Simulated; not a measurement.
A plane-wave DFT run (scalar-relativistic PAW potentials unless the input names others): input and command.

```yaml
crystal:
  lattice:
    - [-2.2628257575, 2.2628257575, 3.744]
    - [2.2628257575, -2.2628257575, 3.744]
    - [2.4852742425, 2.4852742425, -3.744]
  atoms:
    - { symbol: si, position: [0.0, 0.0, 0.0] }
    - { symbol: Si, position: [0.75, 0.25, 0.5] }
    - { symbol: O, position: [0.99838, 0.625, 0.87338] }
    - { symbol: O, position: [0.375, 0.24838, 0.37338] }
    - { symbol: O, position: [0.75162, 0.125, 0.12662] }
    - { symbol: O, position: [0.875, 0.00162, 0.62662] }
basis:
  ecutwfc: 420
kpoints:
  mp_grid: { grid: [8, 8, 8] }
hamiltonian:
  xc: pbesol
scf:
  occupations: { method: gaussian, width: 0.05 }
  max_iter: 100
output:
  forces: true
  eigenvalues: true
  stress: true
```

```bash
dft run input.yaml --threads 4 --pin off --max-ram 9216MiB --backend cpu --events-out ev --progress --plain --runs-dir out
```

Will this input run?

The program refuses it, because of an unknown element (crystal.atoms[0].symbol: "Si" → "si"). With the sound run's settings it is accepted.

Abridged log:
```
Error: YAML parse error: error: line 7 column 17: `si` is not an element symbol (H … Og, case-exact)
 --> <input>:7:17
  |
5 |     - [2.4852742425, 2.4852742425, -3.744]
6 |   atoms:
7 |     - { symbol: si, position: [0.0, 0.0, 0.0] }
  |                 ^ `si` is not an element symbol (H … Og, case-exact)
8 |     - { symbol: Si, position: [0.75, 0.25, 0.5] }
9 |     - { symbol: O, position: [0.99838, 0.625, 0.87338] }
  |
```